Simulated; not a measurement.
# RhI3: competing structures

Level of theory: DFT PBE, scalar-relativistic, plane waves, PAW. Settings: cutoff 420 eV, Γ-centred meshes no coarser than 0.19 Å⁻¹ for metals and 0.3 Å⁻¹ for insulators (2π included), Gaussian smearing.

All energies are static (0 K, no zero-point motion). Larger cells and other orderings weren't all tried, so the list isn't exhaustive. The k mesh leaves about 4 meV/atom of noise in metals. Weakly bound directions are ill-defined at this level, which has no dispersion term (RhI3 C2/m). Spin–orbit coupling is left out. Magnetic atoms first started from parallel or listed moments, and other orders weren't tried. A dash marks a run without spin. The functional can misorder magnetic and non-magnetic phases.

```tsv
#	started from	space group	atoms	V (Å³/atom)	ΔE (meV/atom)	gap on mesh (eV)	net m per atom / largest site m (μB)
1	database cell	C2/m (No. 12)	8	37.9	0	1.11	-
2	ReO3 type	Pm-3m (No. 221)	4	41.0	460	0.00	0.31 / 0.48
```

The lowest structure: Space group C2/m (No. 12), monoclinic, a = 6.920 Å, b = 11.984 Å, c = 7.574 Å, β = 105.4°. Rh has 6 I at 2.69 Å; around I on Wyckoff site j (4 atoms of the primitive cell) lie 2 Rh at 2.69 Å; around I on Wyckoff site i (2 atoms of the primitive cell) lie 2 Rh at 2.69 Å. Its energy against the elements is -0.267 eV/atom. Formation energies are uncorrected and refer to the lowest elemental structures computed at the same level.

```
Rh I
1.0
     3.45986   -5.99217    0.00000
     3.45986    5.99217    0.00000
    -2.00713    0.00000    7.30277
Rh I
2 6
Direct
  0.83329 0.16671 0.00000
  0.16671 0.83329 0.00000
  0.91815 0.55976 0.20628
  0.08185 0.44024 0.79372
  0.44024 0.08185 0.79372
  0.55976 0.91815 0.20628
  0.20176 0.20176 0.20631
  0.79824 0.79824 0.79369
```

The second: Space group Pm-3m (No. 221), cubic, a = 5.474 Å. Rh has 6 I at 2.74 Å; I has 2 Rh at 2.74 Å.

Time and hardware: 6 of the runs behind this took 2.7 s to 3.9 min of wall time each (median 33 s), on 1 to 4 threads of Arm Neoverse V2 or Intel Xeon Platinum 8488C (Sapphire Rapids), where recorded. Launch command of the longest: `dft run input.yaml --threads 1 --pin off --max-ram 2560MiB --backend cpu --events-out ev --progress --plain --runs-dir out`. Some hosts were shared with other jobs. The program was a development build.
